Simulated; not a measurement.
# SiO2: the cost of one run

Computed with an electronic-structure code (DFT LDA, scalar-relativistic, plane waves, PAW, unless a step's input says otherwise).

16 further runs of the same task are left out: 16 set aside as unsound or not needed.

## (1) The starting structure

The structure is trigonal, space group P3_121 (No. 152). Conventional cell: a = 4.865 Å, b = 4.865 Å, c = 5.364 Å, α = 90.00°, β = 90.00°, γ = 120.00°. Si (site symmetry 2) has 4 O at 1.61 Å as nearest neighbours. O (site symmetry 1) has 2 Si at 1.61 Å as nearest neighbours.

Structure file:

```cif
data_structure
_symmetry_space_group_name_H-M 'P 1'
_symmetry_Int_Tables_number 1
_cell_length_a 4.8649
_cell_length_b 4.8649
_cell_length_c 5.3639
_cell_angle_alpha 90.000
_cell_angle_beta 90.000
_cell_angle_gamma 120.000
_cell_volume 109.94
loop_
_atom_site_label
_atom_site_type_symbol
_atom_site_fract_x
_atom_site_fract_y
_atom_site_fract_z
_atom_site_occupancy
Si1 Si 0.46449 0.00000 0.33333 1
Si2 Si 0.00000 0.46449 0.66667 1
Si3 Si 0.53551 0.53551 0.00000 1
O1 O 0.41097 0.27647 0.22149 1
O2 O 0.72353 0.13450 0.55482 1
O3 O 0.86550 0.58903 0.88815 1
O4 O 0.27647 0.41097 0.77851 1
O5 O 0.13450 0.72353 0.44518 1
O6 O 0.58903 0.86550 0.11185 1
```

It is the result of an earlier relaxation at this level (volume 12.22 Å³/atom; gap on the mesh: 5.83 eV).

## (2) Plan of the line

The energy is mapped over a normal mode and a strain (zone-centre modes of the cell shown) (x along [1 0 0], y along [1 2 0], z along [0 0 1] of the conventional cell).

- amplitude of mode 9 (336 cm⁻¹), largest displacement in the unstrained cell: 7 values from −0.135 to 0.135 Å
- equal normal strain along x, y and z: 7 values from −2.50 to 2.50 %

Nothing else is relaxed (the pattern is fixed in fractional coordinates). Energies count from the relaxed high-symmetry cell. Points are written as (first, second).

The modes come from a phonon run on the reference cell, made beforehand.

The patterns, per unit of each coordinate (Å):

```csv
atom,x1,y1,z1
Si1,1.000,0.000,0.000
Si2,-0.500,0.866,0.000
Si3,-0.500,-0.866,0.000
O4,0.558,0.206,0.782
O5,-0.458,0.380,0.782
O6,-0.101,-0.586,0.782
O7,-0.101,0.586,-0.782
O8,0.558,-0.206,-0.782
O9,-0.458,-0.380,-0.782
```

## (3) Point (−0.135 Å, −1.67 %)

The input, input.yaml:

```yaml
crystal:
  lattice:
    - [4.7836804405, 0.0, 0.0]
    - [-2.3918402203, 4.142788785, 0.0]
    - [0.0, 0.0, 5.2742767108]
  atoms:
    - { symbol: Si, position: [0.4367414797, 0.0, 0.3333333333] }
    - { symbol: Si, position: [0.0, 0.4367414797, 0.6666666667] }
    - { symbol: Si, position: [0.5632585203, 0.5632585203, 0.0] }
    - { symbol: O, position: [0.3921804312, 0.2698683824, 0.2018021055] }
    - { symbol: O, position: [0.7301316176, 0.1223120488, 0.5351354388] }
    - { symbol: O, position: [0.8776879512, 0.6078195688, 0.8684687722] }
    - { symbol: O, position: [0.2698683824, 0.3921804312, 0.7981978945] }
    - { symbol: O, position: [0.1223120488, 0.7301316176, 0.4648645612] }
    - { symbol: O, position: [0.6078195688, 0.8776879512, 0.1315312278] }
basis:
  ecutwfc: 520.0
kpoints:
  mp_grid: { grid: [6, 6, 4] }
hamiltonian:
  xc: lda
  pseudopotentials: { kind: paw, paw: { folder: soft_1 } }
scf:
  occupations: { method: gaussian, width: 0.05 }
output:
  forces: true
  stress: true
  eigenvalues: true
```

On the command line:

```bash
$ dft run input.yaml --threads 2 --pin off --max-ram 4096MiB --backend cpu --events-out ev --progress --plain --runs-dir out
```

What time and memory should one allow on 2 threads of Arm Neoverse N1, shared host?

About 9.7 s, with a peak of 0.35 GiB.
